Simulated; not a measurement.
**NiO2: the effect of functional**

NiO2:

```
Ni O
1.0
     1.40213    0.80952    6.97429
    -1.40213    0.80952    6.97429
     0.00000   -1.61904    6.97429
Ni O
1 2
Direct
  0.00000 0.00000 0.00000
  0.37879 0.37879 0.37879
  0.62121 0.62121 0.62121
```

The cell comes from a database or a generator and needn't be the stable form of this composition.

Alike in all runs:

```yaml
Program: an electronic-structure code
Task: band structure
Potentials_or_basis: all-electron LAPW, scalar-relativistic
Basis_error_allowed: 0.002 eV/atom
k_mesh: 11 × 11 × 11
Occupations: fermi-dirac, width 0.05 eV
Spin: collinear spin, ferromagnetic start
Starting_moments: "[1.0, 0.0, 0.0] μB"
```

Problem. One run gave: gap on the mesh 1.21 eV; pressure -7.7 GPa; largest force 0.96 eV/Å. Which functional did it use?
A. PBEsol
B. LDA
C. r2SCAN

Solution. B.

```tsv
functional	cutoff	gap on the mesh (eV)	pressure (GPa)	largest force (eV/Å)
PBEsol	439 eV (chosen from the basis error)	1.26	-3.8	0.50
LDA	438 eV (chosen from the basis error)	1.21	-7.7	0.96
r2SCAN	439 eV (chosen from the basis error)	1.78	-4.2	0.45
```

Caveats: the starting moments weren't kept.

A k mesh can miss the band edges.

Wall-clock times with 3 atoms in the input: LDA band structure, 42 s; PBEsol band structure, 43 s; r2SCAN band structure, 60 s. They ran on 4 threads of Arm Neoverse V2. Each time covers all that its run computed. The hosts were shared, and the program was a development build.
